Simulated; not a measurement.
Method: DFT PBE, scalar-relativistic, plane waves, PAW. All cells share a 420 eV cutoff and Γ-centred k meshes spaced at most about 0.3 Å⁻¹ (about 0.25 or finer for metals, 2π included). No spin polarisation.

All energies are static (0 K, no zero-point motion).

Question: Order these relaxed structures of HfGa₂ by energy, lowest first, with the energy over the lowest of them.
A.

```xyz
3
Lattice="1.5723 0.9077 6.5595 -1.5723 0.9077 6.5595 0.0000 -1.8155 6.5595" Properties=species:S:1:pos:R:3 pbc="T T T"
Hf    0.0000    0.0000    0.0000
Ga    0.0000    0.0000   15.3808
Ga    0.0000    0.0000    4.2977
```

B.

```xyz
12
Lattice="-2.0328 2.0328 12.8170 2.0328 -2.0328 12.8170 2.0328 2.0328 -12.8170" Properties=species:S:1:pos:R:3 pbc="T T T"
Hf    2.0328    0.0000    8.3448
Hf    0.0000    0.0000   14.7533
Hf    0.0000    0.0000   10.8806
Hf    2.0328    0.0000    4.4721
Ga    0.0000    2.0328    0.0195
Ga    0.0000    0.0000   19.2449
Ga    0.0000    0.0000    6.3890
Ga    0.0000    2.0328   12.7974
Ga    0.0000    2.0328    4.1426
Ga    0.0000    0.0000   23.3680
Ga    0.0000    0.0000    2.2659
Ga    0.0000    2.0328    8.6744
```

Answer: B (0 meV/atom), A (253 meV/atom). Forms: B I4_1/amd; A R-3m. Counting all near atoms (those within 1.25 times the shortest distance at each site): B has Hf 12, Ga 12; A has Hf 12, Ga 12. Origin: A, invented; B, reached from a Materials Project cell.

Spin–orbit coupling, which can matter for Hf, is left out. Cells relaxed within their symmetry can be saddle points. Some types were kept out of the candidates beforehand, so the set may lack a known form.
